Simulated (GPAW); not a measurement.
# TiMo (Cmmm) in GPAW: convergence with k mesh

Aim: find how far k mesh must go before the results for TiMo settle, at PBE. This setting moves, with any that are tied to it; all else stays.

All numbers are computed with GPAW 26.7.0; they aren't measurements. Logs are shortened: lines on timing, memory, paths and dates and some standing lists are left out, and cuts for length are marked. The log counts tension as positive stress, the text compression.

## Step 1: The crystal as given

The structure is orthorhombic, space group Cmmm (No. 65). The conventional cell has a = 3.187 Å, b = 4.721 Å, c = 4.251 Å, α = 90.00°, β = 90.00°, γ = 90.00°. Mo (site symmetry mmm) has 4 Ti at 2.66 Å and 4 Mo at 2.85 Å as nearest neighbours. Ti (site symmetry mmm) is surrounded by 4 Mo at 2.66 Å and 4 Ti at 2.85 Å.

The cell comes from a database or a generator and needn't be the stable form of this composition.

## Step 2: With k mesh 2 × 2 × 2

The input, run.py:

```python
from ase.dft.bandgap import bandgap
from ase.io import read, write
from ase.units import GPa
from gpaw import GPAW, PW

atoms = read('TiMo.xyz')

calc = GPAW(mode=PW(600),
            xc='PBE',
            kpts={'size': (2, 2, 2), 'gamma': True},
            occupations={'name': 'fermi-dirac', 'width': 0.05},
            nbands=26,
            convergence={'density': 1e-05, 'energy': 1e-05},
            maxiter=100,
            txt='gpaw.txt')
atoms.calc = calc
energy = atoms.get_potential_energy()
forces = atoms.get_forces()
stress = atoms.get_stress()
calc.write('gs.gpw')
write('result.traj', atoms)
print(f'Energy: {energy:.6f} eV')
print('Forces (eV/A):')
print(forces.round(4))
print('Stress (GPa):', (stress / GPa).round(3))
print('Fermi level:', round(calc.get_fermi_level(), 4), 'eV')
print(f'Gap: {bandgap(calc)[0]:.4f} eV, direct: {bandgap(calc, direct=True)[0]:.4f} eV')
```

The input, TiMo.xyz:

```xyz
2
Lattice="1.5935720000 -2.3604228448 0.0000000000 1.5935720000 2.3604228448 0.0000000000 0.0000000000 0.0000000000 4.2507215034" Properties=species:S:1:pos:R:3 pbc="T T T"
Mo     0.0000000000      0.0000000000      0.0000000000
Ti     1.5935720000      0.0000000000      2.1253607517
```

Potentials or basis: GPAW PAW data sets (gpaw-data 1.2.1), pw.

Command:

```
$ OMP_NUM_THREADS=1 python run.py
```

gpaw.txt:

```text
__  _  _
 | _ |_)|_||  |
 |__||  | ||/\| - 26.7.0

Input parameters:
  mode=PW(ecut=600.0),
  convergence={'density': 1e-05, 'energy': 1e-05},
  kpts=MonkhorstPack(size=(2, 2, 2), gamma=True),
  maxiter=100,
  nbands=26,
  occupations=Occupations(name='fermi-dirac', width=0.05),
  xc=XC(name='PBE')

Diagonalizing LCAO Hamiltonian
Converting LCAO to pw mode

           Ti

       Mo

Atoms  # Å, Bohr magnetons
|   | symbol |        x |        y |        z |    initial magnetic moments |
|---|--------|----------|----------|----------|-----------------------------|
| 0 |     Mo | 0.000000 | 0.000000 | 0.000000 | ( 0.0000,  0.0000,  0.0000) |
| 1 |     Ti | 1.593572 | 0.000000 | 2.125361 | ( 0.0000,  0.0000,  0.0000) |

Unit cell  # Å
| periodic |        x |         y |        z |  lengths |     angles |
|----------|----------|-----------|----------|----------|------------|
|      yes | 1.593572 | -2.360423 | 0.000000 | 2.847994 |  90.000000 |
|      yes | 1.593572 |  2.360423 | 0.000000 | 2.847994 |  90.000000 |
|      yes | 0.000000 |  0.000000 | 4.250722 | 4.250722 | 111.951743 |

Number of symmetries: 8
Symmetry operations  # r_c * U_cc + t_c -> r_c
|   | kind |            matrix            |
|---|------|------------------------------|
| 0 |  E   |  1, 0, 0,  0, 1, 0,  0, 0, 1 |
| 1 |  σ   |  1, 0, 0,  0, 1, 0,  0, 0,-1 |
| 2 |  σ   |  0, 1, 0,  1, 0, 0,  0, 0, 1 |
| 3 |  C2  |  0, 1, 0,  1, 0, 0,  0, 0,-1 |
| 4 |  σ   |  0,-1, 0, -1, 0, 0,  0, 0, 1 |
| 5 |  C2  |  0,-1, 0, -1, 0, 0,  0, 0,-1 |
| 6 |  C2  | -1, 0, 0,  0,-1, 0,  0, 0, 1 |
| 7 |  i   | -1, 0, 0,  0,-1, 0,  0, 0,-1 |

BZ-sampling:
  Number of BZ points: 8
  Number of IBZ points: 6

  Monkhorst-Pack size: [2, 2, 2]
  Monkhorst-Pack shift: [0.25, 0.25, 0.25]

K-points  # in reciprocal-cell coordinates
|   |                                coordinates |     weight |
|---|--------------------------------------------|------------|
| 0 | (  0.00000000,   0.00000000,   0.00000000) | 0.12500000 |
| 1 | (  0.00000000,   0.00000000,   0.50000000) | 0.12500000 |
| 2 | (  0.50000000,   0.00000000,   0.00000000) | 0.25000000 |
| 3 | (  0.50000000,   0.00000000,   0.50000000) | 0.25000000 |
| 4 | (  0.50000000,   0.50000000,   0.00000000) | 0.12500000 |
| 5 | (  0.50000000,   0.50000000,   0.50000000) | 0.12500000 |

Plane wave coefficients: 1084
Cutoff: 600.0 eV

Spin-components: 1 (collinear spins)
Bands:           26
Projectors:      12
Spin-degeneracy: 2
Datatype:        complex128

Parallelization:
  kpt:    1
  domain: 1
  band:   1

Density:
  Valence electrons: 26.0
  Components: 1
  Grid points: [18 18 25]
  Charge: 0.0  # |e|

Potential:
  Grid points: [18 18 25]

species:
  Mo:
    name:    Molybdenum
    Z:       42.0
    valence: 14
    core:    28
    charge:  0.0  # [|e|]
    compensation charges:
      type: gauss
      rc: 0.38  # [Å]
      lmax: 2
    cutoffs:
      filter: 2.16  # [Å]
      core: 1.42  # [Å]
    projectors
    | kind |    occ | energy [eV] | rcut [Å] |
    |------|--------|-------------|----------|
    |   4s |  2.000 |     -64.307 |    1.238 |
    |   5s |  1.000 |      -4.084 |    1.238 |
    |   4p |  6.000 |     -38.491 |    1.296 |
    |   5p |  0.000 |      -1.044 |    1.296 |
    |   4d |  5.000 |      -3.754 |    1.296 |
    |    d |        |      23.458 |    1.296 |

    Using partial waves for Mo as LCAO basis

  Ti:
    name:    Titanium
    Z:       22.0
    valence: 12
    core:    10
    charge:  0.0  # [|e|]
    compensation charges:
      type: gauss
      rc: 0.38  # [Å]
      lmax: 2
    cutoffs:
      filter: 2.23  # [Å]
      core: 1.02  # [Å]
    projectors
    | kind |    occ | energy [eV] | rcut [Å] |
    |------|--------|-------------|----------|
    |   3s |  2.000 |     -62.623 |    1.270 |
    |   4s |  2.000 |      -4.466 |    1.270 |
    |   3p |  6.000 |     -38.862 |    1.058 |
    |   4p |  0.000 |      -1.466 |    1.058 |
    |   3d |  2.000 |      -4.258 |    1.058 |
    |    d |        |      22.953 |    1.058 |

    Using partial waves for Ti as LCAO basis

Reference energy: -133358.086913  # eV

eigensolver:
  PPCG
  Converge bands: occupied
  niter=2

density mixing:
  MSR1-Mixer
  Pratt-step length: 0.05
  Maximum mixing coefficient: 0.75
  Old densities: 10
  SVD Regularization: 0.005
  Good broyden scale: 1.0
  Trust region scale: 1.0
  Backstep threshold: 4.0
  History deletion threshold: 6.0
  Fourier metric: weight=20.0, sigma=0.015

occupation numbers:
  Fermi-Dirac:
    width: 0.0500  # eV

poisson solver:
  ecut: 4800.0  # eV

xc functional:
  name: PBE with 2 nearest neighbor stencil

convergence criteria:
- Maximum integral of absolute [dens]ity change: 1e-05 electrons / valence electron
- Maximum [total energy] change in last 3 cyles: 1e-05 eV / valence electron
- Maximum integral of absolute [eigenst]ate change: 4e-08 eV^2 / valence electron
maximum number of iterations: 100

SCF iterations
|iter     | |      energy | eigst |  dens |
|---------|-|-------------|-------|-------|
|iter:   1| |  -20.425748 | +0.30 |       |
|iter:   2| |  -19.469407 | -1.49 | -0.97 |
|iter:   3| |  -18.442143 | -1.73 | -1.12 |
|iter:   4| |  -18.363825 | -1.75 | -1.40 |
|iter:   5| |  -18.285975 | -2.59 | -1.51 |
|iter:   6| |  -18.264061 | -2.84 | -1.68 |
|iter:   7| |  -18.255543 | -3.48 | -1.94 |
|iter:   8| |  -18.252152 | -3.92 | -2.24 |
|iter:   9| |  -18.252666 | -4.73 | -2.82 |
|iter:  10| |  -18.252574 | -5.57 | -3.00 |
|iter:  11| |  -18.252569c| -7.34 | -3.97 |
|iter:  12| |  -18.252557c| -7.63c| -4.13 |
|iter:  13| |  -18.252561c| -8.03c| -4.52 |
|iter:  14| |  -18.252560c| -8.70c| -5.47c|

Converged in 14 steps
Energy contributions relative to reference atoms: (reference = -133358.086913)

Energy contributions:
  Kinetic:         -13.537065
  Coulomb:           9.327500
  Zero:             -0.284269
  External:          0.000000
  Xc:              -13.743685
  Entropy:          -0.030083
  Spinorbit:         0.000000
  ----------------------------
  Free energy:     -18.267602
  Extrapolated:    -18.252560

dipole moment: (-11.876327, 0.000000, -15.839559)  # |e|*Ang

Fermi level: 11.845
Eigenvalues  # (at kpt = [0.000, 0.000, 0.000])
| band index |      eig [eV] | occ [0-2] |
|------------|---------------|-----------|
|          0 |       -49.678 |     2.000 |
|        ... |               |           |
|          5 |       -20.935 |     2.000 |
|          6 |       -20.851 |     2.000 |
|          7 |       -20.664 |     2.000 |
|          8 |         4.553 |     2.000 |
|          9 |         7.112 |     2.000 |
|         10 |         8.997 |     2.000 |
[... 8 lines left out ...]
|         19 |        16.575 |     0.000 |
|         20 |        22.891 |     0.000 |
|        ... |               |           |
|         25 |        33.139 |     0.000 |

No gap
No difference between direct/indirect transitions

Forces  # eV/Ang
|        x |       y |       z |
|----------|---------|---------|
| -0.00000 | 0.00000 | 0.00000 |  # Mo   0
| -0.00000 | 0.00000 | 0.00000 |  # Ti   1

Stress tensor  # eV/Ang^3
|        x |        y |         z |
|----------|----------|-----------|
| 0.127011 | 0.000000 |  0.000000 |
| 0.000000 | 0.187866 |  0.000000 |
| 0.000000 | 0.000000 | -0.142887 |

# Writing to gs.gpw (mode='')
```

Run time: 11 s. Hardware: 1 thread of Arm Neoverse N1, shared host; peak memory 0.15 GiB.

Results:

```yaml
Free_energy: -18.2676 eV
Pressure: -9.2 GPa
Band_gap_on_the_k_mesh: none (metal or under the smearing width)
```

## Step 3: With k mesh 3 × 3 × 2

Changes to run.py since step 2:

```diff
@@ -9,3 +9,3 @@
             xc='PBE',
-            kpts={'size': (2, 2, 2), 'gamma': True},
+            kpts={'size': (3, 3, 2), 'gamma': True},
             occupations={'name': 'fermi-dirac', 'width': 0.05},
```

TiMo.xyz is that of step 2.

Potentials or basis: GPAW PAW data sets (gpaw-data 1.2.1), pw.

Command:

```
$ OMP_NUM_THREADS=1 python run.py
```

Run time: 11 s. Hardware: 1 thread of Arm Neoverse N1, shared host; peak memory 0.15 GiB.

Results:

```
Free energy            : -17.9410 eV
Pressure               : 1.3 GPa
Band gap on the k mesh : none (metal or under the smearing width)
```

## Step 4: With k mesh 4 × 4 × 3

Changes to run.py since step 3:

```diff
@@ -9,3 +9,3 @@
             xc='PBE',
-            kpts={'size': (3, 3, 2), 'gamma': True},
+            kpts={'size': (4, 4, 3), 'gamma': True},
             occupations={'name': 'fermi-dirac', 'width': 0.05},
```

TiMo.xyz is that of step 3.

Command:

```
$ OMP_NUM_THREADS=1 python run.py
```

Wall time 17 s (1 thread of Arm Neoverse N1, shared host); peak memory 0.15 GiB.

What came out:

```
Free energy            : -18.1527 eV
Pressure               : -0.3 GPa
Band gap on the k mesh : none (metal or under the smearing width)
```

## Step 5: With k mesh 5 × 5 × 3

Changes to run.py since step 4:

```diff
@@ -9,3 +9,3 @@
             xc='PBE',
-            kpts={'size': (4, 4, 3), 'gamma': True},
+            kpts={'size': (5, 5, 3), 'gamma': True},
             occupations={'name': 'fermi-dirac', 'width': 0.05},
```

TiMo.xyz is that of step 4.

Command:

```
$ OMP_NUM_THREADS=1 python run.py
```

Run time: 22 s. Hardware: 1 thread of Arm Neoverse N1, shared host; peak memory 0.15 GiB.

Results (log left out):

```
Free energy            : -18.0980 eV
Pressure               : -1.7 GPa
Band gap on the k mesh : none (metal or under the smearing width)
```

## Step 6: With k mesh 6 × 6 × 4

Changes to run.py since step 5:

```diff
@@ -9,3 +9,3 @@
             xc='PBE',
-            kpts={'size': (5, 5, 3), 'gamma': True},
+            kpts={'size': (6, 6, 4), 'gamma': True},
             occupations={'name': 'fermi-dirac', 'width': 0.05},
```

TiMo.xyz is that of step 5.

Potentials or basis: GPAW PAW data sets (gpaw-data 1.2.1), pw.

Command:

```
$ OMP_NUM_THREADS=1 python run.py
```

It took 42 s on 1 thread of Arm Neoverse N1, shared host; peak memory 0.16 GiB.

It converged, with:

```yaml
Free_energy: -18.0713 eV
Pressure: -0.4 GPa
Band_gap_on_the_k_mesh: none (metal or under the smearing width)
```

## Step 7: With k mesh 8 × 8 × 5

Changes to run.py since step 6:

```diff
@@ -9,3 +9,3 @@
             xc='PBE',
-            kpts={'size': (6, 6, 4), 'gamma': True},
+            kpts={'size': (8, 8, 5), 'gamma': True},
             occupations={'name': 'fermi-dirac', 'width': 0.05},
```

TiMo.xyz is that of step 6.

Command:

```
$ OMP_NUM_THREADS=1 python run.py
```

It took 62 s on 1 thread of Arm Neoverse N1, shared host; peak memory 0.18 GiB.

Results (log left out):

```
Free energy            : -18.0868 eV
Pressure               : -0.8 GPa
Band gap on the k mesh : none (metal or under the smearing width)
```

## Step 8: With k mesh 9 × 9 × 6

Changes to run.py since step 7:

```diff
@@ -9,3 +9,3 @@
             xc='PBE',
-            kpts={'size': (8, 8, 5), 'gamma': True},
+            kpts={'size': (9, 9, 6), 'gamma': True},
             occupations={'name': 'fermi-dirac', 'width': 0.05},
```

TiMo.xyz is that of step 7.

Command:

```
$ OMP_NUM_THREADS=1 python run.py
```

Run time: 1.7 min. Hardware: 1 thread of Arm Neoverse N1, shared host; peak memory 0.2 GiB.

The run converged. Its results:

| Item | Value |
| --- | --- |
| Free energy | -18.0820 eV |
| Pressure | -0.6 GPa |
| Band gap on the k mesh | none (metal or under the smearing width) |

## Step 9: With k mesh 11 × 11 × 7

Changes to run.py since step 8:

```diff
@@ -9,3 +9,3 @@
             xc='PBE',
-            kpts={'size': (9, 9, 6), 'gamma': True},
+            kpts={'size': (11, 11, 7), 'gamma': True},
             occupations={'name': 'fermi-dirac', 'width': 0.05},
```

TiMo.xyz is that of step 8.

Potentials or basis: GPAW PAW data sets (gpaw-data 1.2.1), pw.

Command:

```
$ OMP_NUM_THREADS=1 python run.py
```

It took 2.4 min on 1 thread of Arm Neoverse N1, shared host; peak memory 0.23 GiB.

The run converged. Its results:

```yaml
Free_energy: -18.0810 eV
Pressure: -0.4 GPa
Band_gap_on_the_k_mesh: none (metal or under the smearing width)
```

## Step 10: With k mesh 13 × 13 × 8

Changes to run.py since step 9:

```diff
@@ -9,3 +9,3 @@
             xc='PBE',
-            kpts={'size': (11, 11, 7), 'gamma': True},
+            kpts={'size': (13, 13, 8), 'gamma': True},
             occupations={'name': 'fermi-dirac', 'width': 0.05},
```

TiMo.xyz is that of step 9.

Command:

```
$ OMP_NUM_THREADS=1 python run.py
```

It took 4.1 min on 1 thread of Arm Neoverse N1, shared host; peak memory 0.3 GiB.

Results (log left out):

```yaml
Free_energy: -18.0838 eV
Pressure: -0.5 GPa
Band_gap_on_the_k_mesh: none (metal or under the smearing width)
```

## Step 11: Result

```
     k mesh  energy less the tightest run, at zero smearing (meV/atom)  pressure (GPa)  SCF cycles  CPU time (s)  peak memory (GiB)
  2 × 2 × 2                                                     -89.29           -9.19          14            11               0.15
  3 × 3 × 2                                                      75.30            1.27          11            11               0.15
  4 × 4 × 3                                                     -33.29           -0.31          11            17               0.15
  5 × 5 × 3                                                      -7.21           -1.65          11            22               0.15
  6 × 6 × 4                                                       5.39           -0.44          11            42               0.16
  8 × 8 × 5                                                      -1.33           -0.76          11            62               0.18
  9 × 9 × 6                                                       0.46           -0.65          11           100                0.2
11 × 11 × 7                                                       1.65           -0.45          11           150               0.23
13 × 13 × 8                                                       0.00           -0.47          11           240                0.3
```

Against the tightest run, the pressure stays within 0.1 GPa from 11 × 11 × 7 on. Not settled before the last step: the energy (to 1 meV/atom). Meshes of other sizes hit other points, so gaps and Fermi surfaces needn't settle smoothly. The tightest run that finished is the yardstick and may itself not be fully converged.
